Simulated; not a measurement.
Sn2Pt: the effect of strain

The system is Sn2Pt.

```
Pt Sn
1.0
     0.00000    3.21250    3.08400
     3.21250    0.00000    3.08400
     3.21250    3.21250    0.00000
Pt Sn
1 2
Direct
  0.00000 0.00000 0.00000
  0.75000 0.75000 0.75000
  0.25000 0.25000 0.25000
```

Alike in all runs:

```yaml
Program: an electronic-structure code
Task: single point
Functional: PBEsol
Potentials_or_basis: built-in PAW
Cutoff: "420 eV (not typed: the program's choice for these potentials)"
k_mesh: 6 × 6 × 6
Occupations: fermi-dirac, width 0.05 eV
Spin: no spin polarisation
Kind_of_strain: uniaxial
```

One run gave: pressure 1.6 GPa. Which strain did it use?
A. -0.04
B. 0
C. 0.04
D. -0.01
E. 0.01

B.

```csv
strain,pressure (GPa)
-0.04,6.3
-0.02,3.7
-0.01,2.6
0,1.6
0.01,0.5
0.02,-0.5
0.04,-2.4
```

Caveats: the PAW data sets come from PBE, with cores solved anew for the run's functional, which leaves a small shift of forces and pressure.

Run times: 7 timed runs behind this (PBEsol single point; inputs of 3 atoms) needed 0.61 to 1.2 s of wall time each (median 0.89 s), on 2 threads of Intel Xeon 6975P-C (Granite Rapids). The hosts were shared, so the times are rough. The program was a development build.
